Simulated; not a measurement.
# AlAs (P6_3/mmc): reference runs

Aim: a first look at AlAs with PBE, on the cell as given and on a disturbed one.

All numbers are computed with an electronic-structure code; they aren't measurements. Logs are shortened: lines on timing, memory, paths and dates and some standing lists are left out, and cuts for length are marked.

## (1) Starting point

It takes space group P6_3/mmc (No. 194, hexagonal). The conventional cell has a = 3.785 Å, b = 3.785 Å, c = 5.996 Å, α = 90.00°, β = 90.00°, γ = 120.00°. Around As (site symmetry -6m2) lie 6 Al at 2.65 Å. Al (site symmetry -3m) has 6 As at 2.65 Å and 2 Al at 3.00 Å as nearest neighbours.

Measurements of this composition are mostly on another form, of space group No. 216.

## (2) Single point, PBE

input.yaml

```yaml
crystal:
  lattice:
    - [3.7849014445, 0.0, 0.0]
    - [-1.8924507223, 3.2778208018, 0.0]
    - [0.0, 0.0, 5.995501]
  atoms:
    - { symbol: As, position: [0.3333333333, 0.6666666667, 0.25] }
    - { symbol: As, position: [0.6666666667, 0.3333333333, 0.75] }
    - { symbol: Al, position: [0.0, 0.0, 0.0] }
    - { symbol: Al, position: [0.0, 0.0, 0.5] }
hamiltonian:
  xc: pbe
  pseudopotentials: { kind: paw }
kpoints:
  mp_grid: { grid: [8, 8, 5] }
scf:
  occupations: { method: fermi_dirac, width: 0.05 }
output:
  forces: true
  stress: true
  eigenvalues: true
```

Potentials or basis: built-in PAW.

The run is started by

```console
$ dft run input.yaml --threads 2 --pin off --max-ram 5120MiB --backend cpu --events-out ev --progress --plain --runs-dir out
```

Output:

```text
Warning: RAYON_NUM_THREADS=2 ignored (pool sized by the plan → 2); use --threads N
Engine: dft, x86_64-unknown-linux-gnu
Pseudopotentials: kind: paw
Pseudopotential: As, paw, valence charge 15, recommended cutoff 420 eV (normal), As.paw
Pseudopotential: Al, paw, valence charge 3, recommended cutoff 420 eV (normal), Al.paw
Functional definition: PBE
  parameter kappa = 0.804
  parameter beta = 0.06672455060314922
  exchange = pbe_x(kappa = kappa, mu = beta*pi^2/3)
  correlation = pbe_c(beta = beta)
Crystal: 4 atoms, lattice volume = 74.382 Å³
Basis set: ecut = 420 eV, 1461 PW (Γ), exchange–correlation on 54×54×90 points (8 copies of the dense FFT grid, shifted against one another)
Bands: 22, of which v1, the nominal top of the filled ones, is band 18 counted from 1 (17 counted from 0)
Symmetry: 24 space group operations
Space group: P63/mmc (ITA 194), of the structure as read, at distance tolerance 4.2e-5 Å
k-points: 30 of 320
Non-local potential: As, projectors of the file, l = 0: 2, l = 1: 2, l = 2: 3, l = 3: 1
Non-local potential: Al, projectors of the file, l = 0: 2, l = 1: 2, l = 2: 1
PAW form: soft (Blöchl's): semilocal exchange-correlation on the pseudo side does not see the compensation charge
PAW one-centre angular grid: As, 590 points (default); XC on 64 Gauss nodes
PAW one-centre angular grid: Al, 110 points (default); XC on 64 Gauss nodes
Initial density: superposition of atomic densities (neutral atoms: chi_scale 0, normalization atom), corrected by the library's trained network
Initial wavefunctions: pseudopotential atomic-orbital guess
Functional: x = pbe(κ = 0.804, μ = 0.2195149727645171), c = pbe(β = 0.06672455060314922)
SCF iter   1: F=—  HF=-10788.248262 eV  |F-HF|=—  |Δ(HF+E_count)|=         —  Δρ=2.01e-3  dr2=2.49e-3  ethr=1.77e-3  ⟨swp⟩=6.4  Hψ=3141  notcnv=0
preconditioner: auto → Kerker (q_TF=auto, 2.417 Å⁻¹)  [metal: Δε(μ)=0.070 eV  Ē_g=8.279 eV  σ=0.050 eV  W_gap=0.31  n_scr=22 (ndim 8)  ℏωp=17.2 eV  f_vac=0.000  D(μ)=0.94/eV (n_scr^D=2)]
SCF iter   2: F=—  HF=-10788.248093 eV  |F-HF|=—  |Δ(HF+E_count)|=   1.69e-4  Δρ=1.22e-3  dr2=1.09e-3  ethr=6.91e-6  ⟨swp⟩=2.4  Hψ=1437  notcnv=0
SCF iter   3: F=—  HF=-10788.248358 eV  |F-HF|=—  |Δ(HF+E_count)|=   2.64e-4  Δρ=3.08e-4  dr2=9.24e-5  ethr=3.02e-6  ⟨swp⟩=2.0  Hψ=1200  notcnv=0
SCF iter   4: F=—  HF=-10788.248194 eV  |F-HF|=—  |Δ(HF+E_count)|=   1.64e-4  Δρ=1.68e-4  dr2=2.89e-5  ethr=2.57e-7  ⟨swp⟩=2.0  Hψ=1195  notcnv=0
SCF iter   5: F=—  HF=-10788.248224 eV  |F-HF|=—  |Δ(HF+E_count)|=   3.03e-5  Δρ=7.91e-5  dr2=5.92e-6  ethr=8.04e-8  ⟨swp⟩=2.0  Hψ=1201  notcnv=0
SCF iter   6: F=—  HF=-10788.248219 eV  |F-HF|=—  |Δ(HF+E_count)|=   5.01e-6  Δρ=2.84e-5  dr2=6.19e-7  ethr=1.64e-8  ⟨swp⟩=2.0  Hψ=1196  notcnv=0
SCF iter   7: F=—  HF=-10788.248219 eV  |F-HF|=—  |Δ(HF+E_count)|=   2.67e-7  Δρ=8.48e-6  dr2=4.51e-8  ethr=2.78e-10  ⟨swp⟩=2.3  Hψ=2555  notcnv=0
SCF iter   8: F=-10788.248219 eV  HF=-10788.248219 eV  |F-HF|=4.79e-9  |Δ(HF+E_count)|=   5.01e-8  Δρ=1.75e-6  dr2=1.63e-9  ethr=1.25e-10  ⟨swp⟩=4.0  Hψ=2151  notcnv=0
SCF 1 converged in 8 iterations: F = -10788.248219 eV  dr2 = 1.63e-9
SCF converged after 8 iterations
Free energy (F): -10788.248219 eV
Harris-Foulkes:  -10788.248219 eV  (|F-HF|=4.79e-9)
Internal energy: -10788.240432 eV  (E = F + TS)
E sigma→0 (E₀):  -10788.244325 eV
Entropy (-TS):   -0.007787 eV (-1.947 meV/atom)
Fermi energy:    9.300558 eV
--- Per-component energies (eV) ---
  E_band       = -449.154125
  E_kinetic    = 253.896106
  E_local      = -3771.269197  (includes V_loc(G=0)·N_el)
  E_nonlocal   = -1321.678087
  E_hartree    = 2075.657151
  E_xc         = -238.928477
  E_vxc        = -218.021030  (∫ρ·V_xc dr)
  E_paw        = -4604.922941  (= ΣΔE_a)
  E_vpaw       = 456.600381  (= ΣTr[D̂ρ^β])
  E_aug_tail   = 0.000012  (compensation charges beyond the density's cutoff)
  E_ewald      = -3180.994999
  E_smearing   = -0.007787  (= −TS)
  E_closure    = 0.000000  (closes the sum)
  Σ components = -10788.248219   (vs F -10788.248219, Δ=0.00e0)
--- Forces (eV/Å), atoms counted from 1 ---
  atom   1  As    -0.00000000    -0.00000000     0.00000000
  atom   2  As     0.00000000     0.00000000    -0.00000000
  atom   3  Al     0.00000000     0.00000000     0.00000000
  atom   4  Al     0.00000000    -0.00000000    -0.00000000
  max |Σ_I F_I| component: 4.63e-18 eV/Å
--- Stress (GPa, compression-positive) ---
       -0.340960       0.000000      -0.000000
        0.000000      -0.340960      -0.000000
       -0.000000      -0.000000       0.099933
  P = ⅓ Tr σ = -0.1940 GPa (-1.940 kbar)
--- Band table (eV; the first three rows and the last of 30) ---
  k-point 0: bands = ["-25.7243", "-25.7243", "-25.7215", "-25.7215", "-25.7187", "-25.7180", "-25.7150", "-25.7150", "-25.7148", "-25.7148", "-3.8705", "-1.5384", "2.2620", "8.8214", "8.8214", "8.9661", "8.9661", "9.9548", "10.3127", "11.4815", "14.3545", "14.3545"]
  k-point 1: bands = ["-25.7240", "-25.7240", "-25.7218", "-25.7218", "-25.7186", "-25.7181", "-25.7149", "-25.7149", "-25.7148", "-25.7148", "-3.7303", "-1.9408", "2.9381", "8.4498", "8.8631", "8.8631", "8.9823", "8.9823", "10.9143", "11.4716", "13.8909", "13.8909"]
  k-point 2: bands = ["-25.7234", "-25.7234", "-25.7225", "-25.7225", "-25.7185", "-25.7182", "-25.7148", "-25.7148", "-25.7147", "-25.7147", "-3.3195", "-2.6785", "4.4837", "6.4150", "8.9484", "8.9484", "8.9954", "8.9954", "11.2240", "11.4026", "13.4004", "13.4004"]
  k-point 29: bands = ["-25.7245", "-25.7240", "-25.7240", "-25.7229", "-25.7165", "-25.7164", "-25.7138", "-25.7137", "-25.7127", "-25.7126", "-1.1650", "-1.0640", "2.6771", "3.2871", "4.5393", "4.8345", "8.3634", "8.7459", "10.4586", "12.0995", "12.3439", "13.4289"]
```

Run time: 6 s. Hardware: 2 threads of Intel Xeon at 2.50GHz (Skylake/Cascade Lake), shared host; peak memory 0.38 GiB.

Results:

```yaml
Free_energy: -10788.2482 eV
Pressure: -0.2 GPa
Band_gap_on_the_k_mesh: none (metal or under the smearing width)
```

## (3) Single point, PBE (atoms moved at random, drawn with an rms of 0.05 Å)

input.yaml

```yaml
crystal:
  lattice:
    - [3.7849014445, 0.0, 0.0]
    - [-1.8924507223, 3.2778208018, 0.0]
    - [0.0, 0.0, 5.995501]
  atoms:
    - { symbol: As, position: [0.345753, 0.682623, 0.260369] }
    - { symbol: As, position: [0.667724, 0.335611, 0.748863] }
    - { symbol: Al, position: [0.015868, 0.001306, -0.008294] }
    - { symbol: Al, position: [0.016462, 0.010441, 0.501297] }
hamiltonian:
  xc: pbe
  pseudopotentials: { kind: paw }
kpoints:
  mp_grid: { grid: [8, 8, 5] }
scf:
  occupations: { method: fermi_dirac, width: 0.05 }
output:
  forces: true
  stress: true
  eigenvalues: true
```

Potentials or basis: built-in PAW.

The run is started by

```console
$ dft run input.yaml --threads 2 --pin off --max-ram 5120MiB --backend cpu --events-out ev --progress --plain --runs-dir out
```

Output:

```text
Warning: RAYON_NUM_THREADS=2 ignored (pool sized by the plan → 2); use --threads N
[... 9 set-up lines as earlier in the session ...]
Crystal: 4 atoms, lattice volume = 74.382 Å³
Basis set: ecut = 420 eV, 1461 PW (Γ), exchange–correlation on 54×54×90 points (8 copies of the dense FFT grid, shifted against one another)
Bands: 22, of which v1, the nominal top of the filled ones, is band 18 counted from 1 (17 counted from 0)
Symmetry: 1 space group operations
Space group: P1 (ITA 1), of the structure as read, at distance tolerance 4.2e-5 Å
k-points: 162 of 320 (time reversal used)
[... 8 set-up lines as earlier in the session ...]
SCF iter   1: F=—  HF=-10788.211388 eV  |F-HF|=—  |Δ(HF+E_count)|=         —  Δρ=2.04e-3  dr2=3.27e-3  ethr=1.77e-3  ⟨swp⟩=6.4  Hψ=17292  notcnv=0
preconditioner: auto → Kerker (q_TF=auto, 2.417 Å⁻¹)  [metal: Δε(μ)=0.025 eV  Ē_g=8.279 eV  σ=0.050 eV  W_gap=0.13  n_scr=22 (ndim 8)  ℏωp=17.2 eV  f_vac=0.000  D(μ)=0.99/eV (n_scr^D=2)]
SCF iter   2: F=—  HF=-10788.211121 eV  |F-HF|=—  |Δ(HF+E_count)|=   2.67e-4  Δρ=1.23e-3  dr2=1.45e-3  ethr=9.09e-6  ⟨swp⟩=2.1  Hψ=7619  notcnv=0
SCF iter   3: F=—  HF=-10788.211295 eV  |F-HF|=—  |Δ(HF+E_count)|=   1.74e-4  Δρ=3.27e-4  dr2=1.48e-4  ethr=4.04e-6  ⟨swp⟩=2.0  Hψ=6485  notcnv=0
SCF iter   4: F=—  HF=-10788.211109 eV  |F-HF|=—  |Δ(HF+E_count)|=   1.86e-4  Δρ=1.92e-4  dr2=5.40e-5  ethr=4.12e-7  ⟨swp⟩=2.0  Hψ=6472  notcnv=0
SCF iter   5: F=—  HF=-10788.211126 eV  |F-HF|=—  |Δ(HF+E_count)|=   1.74e-5  Δρ=8.93e-5  dr2=1.02e-5  ethr=1.50e-7  ⟨swp⟩=2.0  Hψ=6485  notcnv=0
SCF iter   6: F=—  HF=-10788.211118 eV  |F-HF|=—  |Δ(HF+E_count)|=   8.20e-6  Δρ=2.89e-5  dr2=1.04e-6  ethr=2.83e-8  ⟨swp⟩=2.0  Hψ=6485  notcnv=0
SCF iter   7: F=—  HF=-10788.211118 eV  |F-HF|=—  |Δ(HF+E_count)|=   4.82e-7  Δρ=1.59e-5  dr2=3.23e-7  ethr=2.90e-9  ⟨swp⟩=2.0  Hψ=6485  notcnv=0
SCF iter   8: F=-10788.211118 eV  HF=-10788.211118 eV  |F-HF|=3.95e-9  |Δ(HF+E_count)|=   7.65e-8  Δρ=4.19e-6  dr2=2.93e-8  ethr=2.78e-10  ⟨swp⟩=2.3  Hψ=13841  notcnv=0
SCF 1 converged in 8 iterations: F = -10788.211118 eV  dr2 = 2.93e-8
SCF converged after 8 iterations
Free energy (F): -10788.211118 eV
Harris-Foulkes:  -10788.211118 eV  (|F-HF|=3.95e-9)
Internal energy: -10788.202895 eV  (E = F + TS)
E sigma→0 (E₀):  -10788.207006 eV
Entropy (-TS):   -0.008223 eV (-2.056 meV/atom)
Fermi energy:    9.310264 eV
--- Per-component energies (eV) ---
  E_band       = -449.285344
  E_kinetic    = 254.008025
  E_local      = -3774.681007  (includes V_loc(G=0)·N_el)
  E_nonlocal   = -1321.637782
  E_hartree    = 2077.244247
  E_xc         = -238.969587
  E_vxc        = -218.070979  (∫ρ·V_xc dr)
  E_paw        = -4604.927958  (= ΣΔE_a)
  E_vpaw       = 456.608168  (= ΣTr[D̂ρ^β])
  E_aug_tail   = 0.000012  (compensation charges beyond the density's cutoff)
  E_ewald      = -3179.238845
  E_smearing   = -0.008223  (= −TS)
  E_closure    = -0.000000  (closes the sum)
  Σ components = -10788.211118   (vs F -10788.211118, Δ=0.00e0)
--- Forces (eV/Å), atoms counted from 1 ---
  atom   1  As     0.10882814    -0.15481528    -0.35844064
  atom   2  As     0.26724754     0.11157046     0.20736714
  atom   3  Al    -0.19414128     0.03470484     0.45892791
  atom   4  Al    -0.18193514     0.00854030    -0.30785455
  max |Σ_I F_I| component: 7.54e-7 eV/Å
--- Stress (GPa, compression-positive) ---
        0.068418       0.160557      -0.138556
        0.160557      -0.321287       0.099683
       -0.138556       0.099683       0.529364
  P = ⅓ Tr σ = 0.0922 GPa (0.922 kbar)
--- Band table (eV; the first three rows and the last of 162) ---
  k-point 0: bands = ["-25.7940", "-25.7912", "-25.7890", "-25.7889", "-25.7861", "-25.6593", "-25.6584", "-25.6558", "-25.6471", "-25.6470", "-3.8877", "-1.5368", "2.2665", "8.6287", "8.8021", "8.9634", "9.1426", "9.9501", "10.2973", "11.4911", "14.1925", "14.4441"]
  k-point 1: bands = ["-25.7940", "-25.7912", "-25.7890", "-25.7889", "-25.7861", "-25.6593", "-25.6584", "-25.6558", "-25.6471", "-25.6470", "-3.7503", "-1.9352", "2.9412", "8.4467", "8.6579", "8.8443", "8.9877", "9.1640", "10.8719", "11.5079", "13.6997", "13.9157"]
  k-point 2: bands = ["-25.7940", "-25.7912", "-25.7890", "-25.7889", "-25.7861", "-25.6593", "-25.6584", "-25.6558", "-25.6471", "-25.6470", "-3.3613", "-2.6502", "4.4841", "6.4160", "8.7052", "8.9211", "9.0222", "9.1989", "11.1161", "11.5070", "13.1923", "13.3859"]
  k-point 161: bands = ["-25.7945", "-25.7922", "-25.7895", "-25.7860", "-25.7841", "-25.6604", "-25.6587", "-25.6546", "-25.6468", "-25.6442", "-1.5255", "-1.1939", "2.4058", "2.8082", "6.7808", "7.0202", "7.7385", "7.7949", "9.5239", "11.0766", "11.9709", "12.9541"]
```

Run time: 30 s. Hardware: 2 threads of Intel Xeon at 2.50GHz (Skylake/Cascade Lake), shared host; peak memory 0.56 GiB.

What came out:

```yaml
Free_energy: -10788.2111 eV
Pressure: 0.1 GPa
Largest_force: 0.500 eV/Å
Band_gap_on_the_k_mesh: none (metal or under the smearing width)
```

Forces in eV/Å, atoms in the order of the input:
```
As   0.109 -0.155 -0.358
As   0.267  0.112  0.207
Al  -0.194  0.035  0.459
Al  -0.182  0.009 -0.308
```

Levels at points of the mesh, in eV from the Fermi level:
| k point | band 16 | band 17 | band 18 | band 19 | band 20 | band 21 |
| --- | --- | --- | --- | --- | --- | --- |
| (0.00, 0.00, 0.00) | -0.35 | -0.17 | 0.64 | 0.99 | 2.18 | 4.88 |
| (0.00, -0.50, 0.00) | -3.55 | -2.81 | -0.41 | 1.10 | 1.81 | 2.68 |
| (-0.50, 0.00, 0.00) | -3.39 | -2.77 | -0.36 | 1.18 | 1.63 | 2.72 |
| (-0.50, -0.50, 0.00) | -3.43 | -2.80 | -0.38 | 1.13 | 1.70 | 2.73 |
